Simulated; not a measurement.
The system is SnS.

```
CELL_PARAMETERS angstrom
0.00000 3.26514 3.26514
3.26514 0.00000 3.26514
3.26514 3.26514 0.00000
ATOMIC_POSITIONS crystal
Sn 0.00000 0.00000 0.00000
S 0.25000 0.25000 0.25000
```

Measurements of this composition are mostly on another form, of space group No. 62.

Base run:

- Program: an electronic-structure code
- Functional: HSE(alpha, omega)
- Potentials or basis: all-electron PAW datasets made for the crystal
- Cutoff: 270 eV (chosen from the basis error)
- k mesh: 4 × 4 × 4
- Occupations: fermi-dirac, width 0.05 eV
- Spin: no spin polarisation

Its results: band gap on the k mesh 0.49 eV, indirect (least direct gap 1.11 eV); pressure -0.6 GPa.

Q: After a change of settings the same cell gave: band gap on the k mesh 0.66 eV, indirect (least direct gap 1.30 eV); pressure -0.8 GPa. Which change was it?
A. share of exact exchange from 0.2 to 0.3
B. share of exact exchange from 0.2 to 0.15
C. share of exact exchange from 0.2 to 0.5
D. share of exact exchange from 0.2 to 0.1

A: A.

Caveats: spin-orbit coupling is left out, which moves the levels of the heavy elements.

Runs at the PBE level aren't shown here.

Timing: 8 timed runs behind this (HSE(alpha single point; inputs of 2 atoms) took 36 to 49 s of wall time each (median 43 s), on one thread of Arm Neoverse V2. Launch command: `dft run input.yaml --threads 1 --pin off --max-ram 3072MiB --backend cpu --events-out ev --progress --plain --runs-dir out`. The hosts were shared, and the program was a development build.
